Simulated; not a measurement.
# SnAu: a prediction, then the measurements

Method: DFT r2SCAN, scalar-relativistic, plane waves, PAW.

Settings: cutoff 500 eV, Γ-centred mesh 12×12×8 on the computed 4-atom cell, Gaussian smearing of 0.10 eV; no spin polarisation.

Relaxed structure, symmetry kept:

```cif
data_structure
_symmetry_space_group_name_H-M 'P6_3/mmc'
_symmetry_Int_Tables_number 194
_cell_length_a 4.3553
_cell_length_b 4.3553
_cell_length_c 5.6070
_cell_angle_alpha 90.000
_cell_angle_beta 90.000
_cell_angle_gamma 120.000
_cell_volume 92.11
loop_
_atom_site_label
_atom_site_type_symbol
_atom_site_symmetry_multiplicity
_atom_site_Wyckoff_symbol
_atom_site_fract_x
_atom_site_fract_y
_atom_site_fract_z
_atom_site_occupancy
Sn1 Sn 2 c 0.33333 0.66667 0.25000 1
Au1 Au 2 a 0.00000 0.00000 0.00000 1
```

| Quantity | Value |
| --- | --- |
| Space group | P6_3/mmc (No. 194) |
| Volume per atom | 23.03 Å³ |
| Formation energy from the elements' standard states (uncorrected) | -0.130 eV/atom |
| Generalised Kohn–Sham band gap | none (metal) |
| Density of states at the Fermi level | 1.31 states/eV per cell |
| Löwdin character within 0.5 eV of the Fermi level | Sn 5p 62 %, Sn 5s 13 %, Au 5d 13 %, unprojected 6 % |
| Bulk modulus | 84 GPa |
| Its pressure derivative | 5.2 |
| Bader charges (e) | Sn (2 in the cell) 0.68, Au (2 in the cell) -0.68 |

Spin-orbit coupling is left out, which matters for the bands of heavy elements.

**Experimental background.**

From “Electronic structure of Au-Sn compounds grown on Au(111)”, 2019, arxiv:1911.10002, for a bulk crystal of SnAu: lattice constant a 4.322 Å; lattice constant c 5.523 Å.

A measured lattice constant a of SnAu is 4.322 Å (quoted in the paper above); the calculated 4.355 Å misses it by +0.8 %. Against the measured lattice constant c of SnAu, 5.523 Å (quoted in the paper above), the calculated 5.607 Å is off by +1.5 %. The calculation is for 0 K without zero-point motion.

Cost: 8 of the runs behind this needed 8 s to 4.4 min of wall time each (median 2.5 min), on one thread of Arm Neoverse V1 (where recorded). Of these: r2SCAN fixed-volume relaxation (4 runs), 2.3 to 2.8 min each; r2SCAN single point, 3 min; r2SCAN cell relaxation, 4.4 min. Launch command of the longest: `dft run input.yaml --threads 1 --pin off --max-ram 2560MiB --backend cpu --events-out ev --progress --plain --runs-dir out`. This isn't a like-for-like benchmark. Some hosts were shared, and the program was a development build.
